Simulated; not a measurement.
# MnPt: how the settings move a single-point run

How sensitive is a single-point run of MnPt to its settings? A reference run comes first, then two runs with altered input.

Method: reference: DFT, PBE, PAW with the program's default frozen-core files, scalar-relativistic.

**1. Starting point**

Symmetry: P4/mmm, No. 123, tetragonal system. Conventional cell: a = 2.830 Å, b = 2.830 Å, c = 3.660 Å, α = 90.00°, β = 90.00°, γ = 90.00°. Mn (site symmetry 4/mmm) has 8 Pt at 2.71 Å and 4 Mn at 2.83 Å in its first shell of neighbours. Pt (site symmetry 4/mmm) has 8 Mn at 2.71 Å and 4 Pt at 2.83 Å in its first shell of neighbours.

Coordinates:

```
CELL_PARAMETERS angstrom
2.83000 0.00000 0.00000
0.00000 2.83000 0.00000
0.00000 0.00000 3.66000
ATOMIC_POSITIONS crystal
Mn 0.00000 0.00000 0.00000
Pt 0.50000 0.50000 0.50000
```

**2. Reference**

Contents of input.yaml:

```yaml
crystal:
  lattice:
    - [2.83, 0.0, 0.0]
    - [0.0, 2.83, 0.0]
    - [0.0, 0.0, 3.66]
  atoms:
    - { symbol: Mn, position: [0.0, 0.0, 0.0], spin: 3.7, spin_axis: [1.0, 0.0, 0.0] }
    - { symbol: Pt, position: [0.5, 0.5, 0.5], spin: 0.4, spin_axis: [1.0, 0.0, 0.0] }
magnetization:
  noncollinear: true
  spin_spiral: { q: [0.0, 0.0, 0.0] }
kpoints:
  mp_grid: { grid: [12, 12, 8] }
scf:
  occupations: { method: fermi_dirac, width: 0.05 }
  lower_state_search: "off"
hamiltonian:
  xc: pbe
  pseudopotentials: { kind: paw }
output:
  eigenvalues: false
```

Launch:

```console
$ dft run input.yaml --threads 2 --pin off --max-ram 5120MiB --backend cpu --events-out ev --progress --plain --runs-dir out
```

The main lines of its log:

```text
[...]
Basis set: ecut = 420 eV, 545 PW (Γ)
[...]
k-points: 140 of 1152
[...]
SCF iter   1: F=—  HF=-16423.943114 eV  |F-HF|=—  |Δ(HF+E_count)|=         —  Δρ=2.09e-1  dr2=2.04e1  dr2_m=6.12e-1  ethr=3.10e-3  |M|=2.98e0 ∫|m|=3.02e0 μB  |m|>n=0.0e0 m-floor=0.0e0 τ_xc=6.2e-15 mc-row=0.0e0  β_m=0.30  ⟨swp⟩=4.9  Hψ=18284  notcnv=0  defer=22
preconditioner: auto → none  [metal: Δε(μ)=0.002 eV  Ē_g=6.271 eV  σ=0.050 eV  W_gap=0.01  n_scr=6 (ndim 8)  ℏωp=28.3 eV  f_vac=0.000  D(μ)=3.23/eV (n_scr^D=40)]
SCF iter   2: F=—  HF=-16428.600621 eV  |F-HF|=—  |Δ(HF+E_count)|=    4.66e0  Δρ=3.65e-1  dr2=4.96e1  dr2_m=2.08e0  ethr=3.10e-3  |M|=2.54e0 ∫|m|=2.58e0 μB  |m|>n=0.0e0 m-floor=0.0e0 τ_xc=2.2e-10 mc-row=0.0e0  β_m=0.30  ⟨swp⟩=4.0  Hψ=15053  notcnv=0  defer=179
[...]
SCF iter  12: F=—  HF=-16422.468502 eV  |F-HF|=—  |Δ(HF+E_count)|=   4.11e-6  Δρ=7.17e-5  dr2=1.17e-7  dr2_m=3.45e-7  ethr=1.78e-8  |M|=4.19e0 ∫|m|=4.28e0 μB  |m|>n=0.0e0 m-floor=0.0e0 τ_xc=2.4e-8 mc-row=0.0e0  β_m=0.77  ⟨swp⟩=2.0  Hψ=8482  notcnv=0  defer=283
SCF iter  13: F=-16422.468502 eV  HF=-16422.468502 eV  |F-HF|=6.34e-9  |Δ(HF+E_count)|=   4.50e-7  Δρ=1.63e-5  dr2=4.64e-9  dr2_m=1.79e-8  ethr=3.03e-10  |M|=4.19e0 ∫|m|=4.28e0 μB  |m|>n=0.0e0 m-floor=0.0e0 τ_xc=8.2e-9 mc-row=0.0e0  ⟨swp⟩=3.0  Hψ=14669  notcnv
[...]
SCF converged after 13 iterations
Magnetization: |M| = 4.1930 μB,  M = (+4.1930, -0.0000, +0.0000) μB
[...]
Free energy (F): -16422.468502 eV
[...]
E sigma→0 (E₀):  -16422.463466 eV
[...]
Fermi energy:    19.399145 eV
[...]
```

Run time: 27 s. Hardware: 2 threads of Arm Neoverse V2, shared host; peak memory 0.56 GiB.

**3. Changed: mp_grid.grid [6, 6, 4]**

input.yaml: that of step 2 with these lines changed.

```diff
@@ -12,3 +12,3 @@
 kpoints:
-  mp_grid: { grid: [12, 12, 8] }
+  mp_grid: { grid: [6, 6, 4] }
 scf:
```

Launch:

```console
$ dft run input.yaml --threads 2 --pin off --max-ram 5120MiB --backend cpu --events-out ev --progress --plain --runs-dir out
```

Log, cut to the lines that bear on the results:

```text
settings of this run that can trade accuracy for cost: output.eigenvalues: false. Do not mix this run's numbers with those of runs without the same settings; the input reference describes each key
[...]
Pseudopotentials: kind: paw
Pseudopotential: Mn, paw, valence charge 15, recommended cutoff 420 eV (normal)
Pseudopotential: Pt, paw, valence charge 18, recommended cutoff 420 eV (normal)
Functional definition: PBE
[...]
Crystal: 2 atoms, lattice volume = 29.313 Å³
Basis set: ecut = 420 eV, 545 PW (Γ)
Bands: 42, of which v1, the nominal top of the filled ones, is band 33 counted from 1 (32 counted from 0)
Symmetry: 16 space group operations
k-points: 30 of 144
Spin spiral: q = (0, 0, 0) of the reciprocal vectors; moments are told in the frame that turns with it, a site's in that at the site
[...]
Starting moments: Σ|m| = 4.1 μB on 2 of 2 sites
[...]
SCF iter   1: F=—  HF=-16423.952570 eV  |F-HF|=—  |Δ(HF+E_count)|=         —  Δρ=2.02e-1  dr2=1.92e1  dr2_m=5.26e-1  ethr=3.10e-3  |M|=3.09e0 ∫|m|=3.12e0 μB  |m|>n=0.0e0 m-floor=0.0e0 τ_xc=6.2e-15 mc-row=0.0e0  β_m=0.30  ⟨swp⟩=4.9  Hψ=3924  notcnv=0  defer=5
[...]
spin-set hold released at iteration 5 (site moments contracting): the magnetisation degrees of freedom join the quasi-Newton model from the next iteration; the mixer history was flushed
[...]
SCF iter  13: F=-16422.476586 eV  HF=-16422.476586 eV  |F-HF|=2.15e-9  |Δ(HF+E_count)|=   3.96e-7  Δρ=1.88e-5  dr2=1.48e-8  dr2_m=2.38e-8  ethr=3.03e-10  |M|=4.26e0 ∫|m|=4.34e0 μB  |m|>n=0.0e0 m-floor=0.0e0 τ_xc=1.7e-8 mc-row=0.0e0  ⟨swp⟩=2.0  Hψ=3281  notcnv=0
[...]
SCF converged after 13 iterations
Magnetization: |M| = 4.2567 μB,  M = (+4.2567, -0.0000, +0.0000) μB
Absolute magnetization: 4.3395 μB (∫|m|, with the PAW one-centre terms)
  site 0: m = (+3.7427, -0.0000, +0.0000) μB, |m| = 3.7427 μB  (R = 1.12 Å)
  site 1: m = (+0.4274, -0.0000, +0.0000) μB, |m| = 0.4274 μB  (R = 1.12 Å)
Free energy (F): -16422.476586 eV
[...]
E sigma→0 (E₀):  -16422.471988 eV
Entropy (-TS):   -0.009196 eV (-4.598 meV/atom)
Fermi energy:    19.514760 eV
[...]
settings of this run that can trade accuracy for cost: output.eigenvalues: false. Do not mix this run's numbers with those of runs without the same settings; the input reference describes each key
```

It took 7.8 s on 2 threads of Arm Neoverse V2, shared host; peak memory 0.37 GiB.

Changing the k-point mesh moves the energy by -4.0 meV/atom, and the absolute moment goes from 4.28 to 4.34 μB. The energy is not variational in the mesh, so the sign tells nothing. Cost: 7.8 s against 27 s. These settings are too coarse to quote as the system's properties.

**4. Changing settings: q [0.0, 0.4166666667, 0.0], mp_grid.grid [6, 6, 4]**

input.yaml: that of step 2 with these lines changed.

```diff
@@ -10,5 +10,5 @@
   noncollinear: true
-  spin_spiral: { q: [0.0, 0.0, 0.0] }
+  spin_spiral: { q: [0.0, 0.4166666667, 0.0] }
 kpoints:
-  mp_grid: { grid: [12, 12, 8] }
+  mp_grid: { grid: [6, 6, 4] }
 scf:
```

Launch:

```console
$ dft run input.yaml --threads 2 --pin off --max-ram 5120MiB --backend cpu --events-out ev --progress --plain --runs-dir out
```

Log:

```text
settings of this run that can trade accuracy for cost: output.eigenvalues: false. Do not mix this run's numbers with those of runs without the same settings; the input reference describes each key
Engine: dft
[... 4 set-up lines as earlier in the session ...]
  parameter kappa = 0.804
  parameter beta = 0.06672455060314922
  exchange = pbe_x(kappa = kappa, mu = beta*pi^2/3)
  correlation = pbe_c(beta = beta)
Crystal: 2 atoms, lattice volume = 29.313 Å³
Basis set: ecut = 420 eV, 545 PW (Γ)
Bands: 42, of which v1, the nominal top of the filled ones, is band 33 counted from 1 (32 counted from 0)
Symmetry: 4 space group operations
k-points: 48 of 144
Spin spiral: q = (0, 0.4166666667, 0) of the reciprocal vectors; moments are told in the frame that turns with it, a site's in that at the site
Non-local potential: Mn, projectors of the file, l = 0: 3, l = 1: 2, l = 2: 3, l = 3: 1
Non-local potential: Pt, projectors of the file, l = 0: 3, l = 1: 2, l = 2: 2, l = 3: 1
PAW form: soft (Blöchl's): semilocal exchange-correlation on the pseudo side does not see the compensation charge
PAW one-centre angular grid: Mn, 590 points (default); XC on 64 Gauss nodes
PAW one-centre angular grid: Pt, 590 points (default); XC on 64 Gauss nodes
Initial density: superposition of atomic densities (chi_scale 0.1, normalization cell)
Starting moments: Σ|m| = 4.1 μB on 2 of 2 sites
Initial wavefunctions: pseudopotential atomic-orbital guess
Functional: x = pbe(κ = 0.804, μ = 0.2195149727645171), c = pbe(β = 0.06672455060314922)
SCF iter   1: F=—  HF=-16424.141004 eV  |F-HF|=—  |Δ(HF+E_count)|=         —  Δρ=1.98e-1  dr2=1.82e1  dr2_m=3.84e-1  ethr=3.10e-3  |M|=2.89e0 ∫|m|=3.18e0 μB  |m|>n=0.0e0 m-floor=0.0e0 τ_xc=1.4e-2 mc-row=0.0e0  β_m=0.30  ⟨swp⟩=5.7  Hψ=8854  notcnv=0  defer=3
preconditioner: auto → none  [metal: Δε(μ)=0.003 eV  Ē_g=6.246 eV  σ=0.050 eV  W_gap=0.02  n_scr=6 (ndim 8)  ℏωp=28.3 eV  f_vac=0.000  D(μ)=2.26/eV (n_scr^D=28)]
SCF iter   2: F=—  HF=-16427.862956 eV  |F-HF|=—  |Δ(HF+E_count)|=    3.72e0  Δρ=3.39e-1  dr2=4.28e1  dr2_m=1.72e0  ethr=3.10e-3  |M|=2.48e0 ∫|m|=2.74e0 μB  |m|>n=0.0e0 m-floor=0.0e0 τ_xc=1.2e-2 mc-row=0.0e0  β_m=0.30  ⟨swp⟩=5.0  Hψ=5512  notcnv=0  defer=63
SCF iter   3: F=—  HF=-16422.534409 eV  |F-HF|=—  |Δ(HF+E_count)|=    5.33e0  Δρ=6.14e-2  dr2=2.21e-1  dr2_m=2.68e-1  ethr=3.10e-3  |M|=3.41e0 ∫|m|=3.73e0 μB  |m|>n=0.0e0 m-floor=0.0e0 τ_xc=1.3e-2 mc-row=0.0e0  β_m=0.30  ⟨swp⟩=4.9  Hψ=5010  notcnv=0  defer=100
SCF iter   4: F=—  HF=-16422.583362 eV  |F-HF|=—  |Δ(HF+E_count)|=   4.90e-2  Δρ=5.15e-2  dr2=2.32e-2  dr2_m=1.87e-1  ethr=6.70e-4  |M|=3.44e0 ∫|m|=3.78e0 μB  |m|>n=0.0e0 m-floor=0.0e0 τ_xc=1.4e-2 mc-row=0.0e0  β_m=0.30  ⟨swp⟩=2.4  Hψ=3242  notcnv=0  defer=89
SCF iter   5: F=—  HF=-16422.624525 eV  |F-HF|=—  |Δ(HF+E_count)|=   4.12e-2  Δρ=4.13e-2  dr2=1.55e-3  dr2_m=1.21e-1  ethr=7.02e-5  |M|=3.47e0 ∫|m|=3.83e0 μB  |m|>n=0.0e0 m-floor=0.0e0 τ_xc=1.6e-2 mc-row=0.0e0  β_m=0.30  ⟨swp⟩=2.9  Hψ=4235  notcnv=0  defer=90
SCF iter   6: F=—  HF=-16422.650272 eV  |F-HF|=—  |Δ(HF+E_count)|=   2.57e-2  Δρ=3.50e-2  dr2=6.35e-4  dr2_m=8.66e-2  ethr=4.69e-6  |M|=3.50e0 ∫|m|=3.88e0 μB  |m|>n=0.0e0 m-floor=0.0e0 τ_xc=1.7e-2 mc-row=0.0e0  β_m=0.30  ⟨swp⟩=2.6  Hψ=3757  notcnv=0  defer=90
SCF iter   7: F=—  HF=-16422.666817 eV  |F-HF|=—  |Δ(HF+E_count)|=   1.65e-2  Δρ=2.84e-2  dr2=3.91e-4  dr2_m=5.70e-2  ethr=1.92e-6  |M|=3.53e0 ∫|m|=3.91e0 μB  |m|>n=0.0e0 m-floor=0.0e0 τ_xc=1.7e-2 mc-row=0.0e0  β_m=0.30  ⟨swp⟩=2.0  Hψ=3322  notcnv=0  defer=90
SCF iter   8: F=—  HF=-16422.676942 eV  |F-HF|=—  |Δ(HF+E_count)|=   1.01e-2  Δρ=2.28e-2  dr2=9.43e-5  dr2_m=3.66e-2  ethr=1.18e-6  |M|=3.54e0 ∫|m|=3.93e0 μB  |m|>n=0.0e0 m-floor=0.0e0 τ_xc=1.8e-2 mc-row=0.0e0  β_m=0.30  ⟨swp⟩=2.3  Hψ=3568  notcnv=0  defer=90
Mixer restart at iter 8: flushing history
spin-set hold released at iteration 8 (site moments contracting): the magnetisation degrees of freedom join the quasi-Newton model from the next iteration; the mixer history was flushed
SCF iter   9: F=—  HF=-16422.683240 eV  |F-HF|=—  |Δ(HF+E_count)|=   6.30e-3  Δρ=1.85e-2  dr2=3.61e-4  dr2_m=2.41e-2  ethr=2.86e-7  |M|=3.56e0 ∫|m|=3.96e0 μB  |m|>n=0.0e0 m-floor=0.0e0 τ_xc=1.9e-2 mc-row=0.0e0  β_m=0.55  ⟨swp⟩=2.3  Hψ=3546  notcnv=0  defer=90
SCF iter  10: F=—  HF=-16422.709310 eV  |F-HF|=—  |Δ(HF+E_count)|=   2.61e-2  Δρ=1.80e-2  dr2=1.33e-1  dr2_m=6.74e-4  ethr=2.86e-7  |M|=3.58e0 ∫|m|=4.00e0 μB  |m|>n=0.0e0 m-floor=0.0e0 τ_xc=2.2e-2 mc-row=0.0e0  β_m=0.24  ⟨swp⟩=4.3  Hψ=6356  notcnv=0  defer=90  recentre
SCF iter  11: F=—  HF=-16422.691997 eV  |F-HF|=—  |Δ(HF+E_count)|=   1.73e-2  Δρ=7.25e-3  dr2=2.42e-5  dr2_m=3.70e-3  ethr=2.86e-7  |M|=3.59e0 ∫|m|=4.00e0 μB  |m|>n=0.0e0 m-floor=0.0e0 τ_xc=2.1e-2 mc-row=0.0e0  β_m=0.40  ⟨swp⟩=3.4  Hψ=6341  notcnv=0  defer=102
SCF iter  12: F=—  HF=-16422.693324 eV  |F-HF|=—  |Δ(HF+E_count)|=   1.33e-3  Δρ=4.85e-4  dr2=9.74e-6  dr2_m=1.71e-5  ethr=7.32e-8  |M|=3.61e0 ∫|m|=4.03e0 μB  |m|>n=0.0e0 m-floor=0.0e0 τ_xc=2.2e-2 mc-row=0.0e0  β_m=0.54  ⟨swp⟩=3.1  Hψ=4297  notcnv=0  defer=102
SCF iter  13: F=—  HF=-16422.693357 eV  |F-HF|=—  |Δ(HF+E_count)|=   3.36e-5  Δρ=1.67e-4  dr2=2.03e-6  dr2_m=1.96e-6  ethr=2.95e-8  |M|=3.61e0 ∫|m|=4.03e0 μB  |m|>n=0.0e0 m-floor=0.0e0 τ_xc=2.2e-2 mc-row=0.0e0  β_m=0.51  ⟨swp⟩=2.0  Hψ=3410  notcnv=0  defer=102
SCF iter  14: F=—  HF=-16422.693358 eV  |F-HF|=—  |Δ(HF+E_count)|=   6.00e-7  Δρ=7.32e-5  dr2=1.73e-7  dr2_m=3.76e-7  ethr=6.16e-9  |M|=3.61e0 ∫|m|=4.03e0 μB  |m|>n=0.0e0 m-floor=0.0e0 τ_xc=2.2e-2 mc-row=0.0e0  β_m=0.55  ⟨swp⟩=2.0  Hψ=3341  notcnv=0  defer=102
iter 15 met the thresholds in force, and the SCF goes on: an eigenvalue changes by 0.56 meV, over its tolerance of 0.50 meV (output.eigenvalues, Limitations)
SCF iter  15: F=-16422.693358 eV  HF=-16422.693358 eV  |F-HF|=2.85e-8  |Δ(HF+E_count)|=   1.09e-7  Δρ=1.80e-5  dr2=1.13e-8  dr2_m=2.56e-8  ethr=3.03e-10  |M|=3.61e0 ∫|m|=4.03e0 μB  |m|>n=0.0e0 m-floor=0.0e0 τ_xc=2.2e-2 mc-row=0.0e0  β_m=0.75  ⟨swp⟩=3.1  Hψ=5421  notcnv=0
SCF iter  16: F=-16422.693358 eV  HF=-16422.693358 eV  |F-HF|=1.42e-10  |Δ(HF+E_count)|=   4.04e-8  Δρ=2.63e-6  dr2=1.24e-9  dr2_m=5.67e-10  ethr=3.43e-11  |M|=3.61e0 ∫|m|=4.03e0 μB  |m|>n=0.0e0 m-floor=0.0e0 τ_xc=2.2e-2 mc-row=0.0e0  ⟨swp⟩=2.0  Hψ=7136  notcnv=0
SCF 1 converged in 16 iterations: F = -16422.693358 eV  dr2 = 1.24e-9
SCF converged after 16 iterations
an eigenvalue changed by more than its tolerance at an iteration that met the thresholds in force, so the SCF went on 1 time: the last check found none over its tolerance
Magnetization: |M| = 3.6088 μB,  M = (+3.6088, +0.0000, +0.0000) μB
Absolute magnetization: 4.0358 μB (∫|m|, with the PAW one-centre terms)
  site 0: m = (+3.7061, +0.0000, +0.0000) μB, |m| = 3.7061 μB  (R = 1.12 Å)
  site 1: m = (+0.0795, -0.0000, +0.0000) μB, |m| = 0.0795 μB  (R = 1.12 Å)
Free energy (F): -16422.693358 eV
Harris-Foulkes:  -16422.693358 eV  (|F-HF|=1.42e-10)
Internal energy: -16422.686385 eV  (E = F + TS)
E sigma→0 (E₀):  -16422.689872 eV
Entropy (-TS):   -0.006973 eV (-3.487 meV/atom)
Fermi energy:    19.390926 eV
--- Per-component energies (eV) ---
  E_band       = -371.428476
  E_kinetic    = 939.287654
  E_local      = -3341.293118  (includes V_loc(G=0)·N_el)
  E_nonlocal   = 445.896775
  E_hartree    = 1312.130009
  E_xc         = -375.050781
  E_vxc        = -447.750129  (∫ρ·V_xc dr)
  E_paw        = -10757.111364  (= ΣΔE_a)
  E_vpaw       = -591.830437  (= ΣTr[D̂ρ^β])
  E_aug_tail   = 0.000181  (compensation charges beyond the density's cutoff)
  E_ewald      = -4646.545741
  E_smearing   = -0.006973  (= −TS)
  E_closure    = 0.000000  (closes the sum)
  Σ components = -16422.693358   (vs F -16422.693358, Δ=0.00e0)
settings of this run that can trade accuracy for cost: output.eigenvalues: false. Do not mix this run's numbers with those of runs without the same settings; the input reference describes each key
```

Wall time 17 s (2 threads of Arm Neoverse V2, shared host); peak memory 0.41 GiB.

Changing the wave vector of the spin spiral and k-point mesh moves the energy by -112.4 meV/atom, and the absolute moment goes from 4.28 to 4.04 μB. Cost: 16 SCF cycles against 13, 17 s against 27 s.

**5. Comparison**

```csv
run,ending,energy change,abs. moment (μB),cycles,time
reference,converged,0,4.28,13,27 s
"1: mp_grid.grid [6, 6, 4]",converged,-4.0 meV/atom,4.34,13,7.8 s
"2: q [0.0, 0.4166666667, 0.0], mp_grid.grid [6, 6, 4]",converged,-112.4 meV/atom,4.04,16,17 s
```

Residual by cycle in the longest SCF loop of each run; runs are numbered as in the table. The quantity is the density residual dr2, in eV.

```csv
cycle,reference,run 1,run 2
1,20.4,19.2,18.2
2,49.6,44.2,42.8
4,0.0439,0.0439,0.0232
5,0.168,0.138,0.00155
6,0.305,0.227,6.4e-4
8,0.00249,0.0024,9.4e-5
9,3.9e-4,6.9e-4,3.6e-4
11,5.9e-6,4.4e-7,2.4e-5
12,1.2e-7,3.9e-7,9.7e-6
13,4.6e-9,1.5e-8,2.0e-6
15,-,-,1.1e-8
16,-,-,1.2e-9
```

Of the converged runs whose energies compare with the reference's, «q [0.0, 0.4166666667, 0.0], mp_grid.grid [6, 6, 4]» moves the energy most (-112.4 meV/atom) and «mp_grid.grid [6, 6, 4]» least (-4.0 meV/atom). Of the variants the dearest is «q [0.0, 0.4166666667, 0.0], mp_grid.grid [6, 6, 4]» (17 s), the cheapest «mp_grid.grid [6, 6, 4]» (7.8 s), on a shared host.
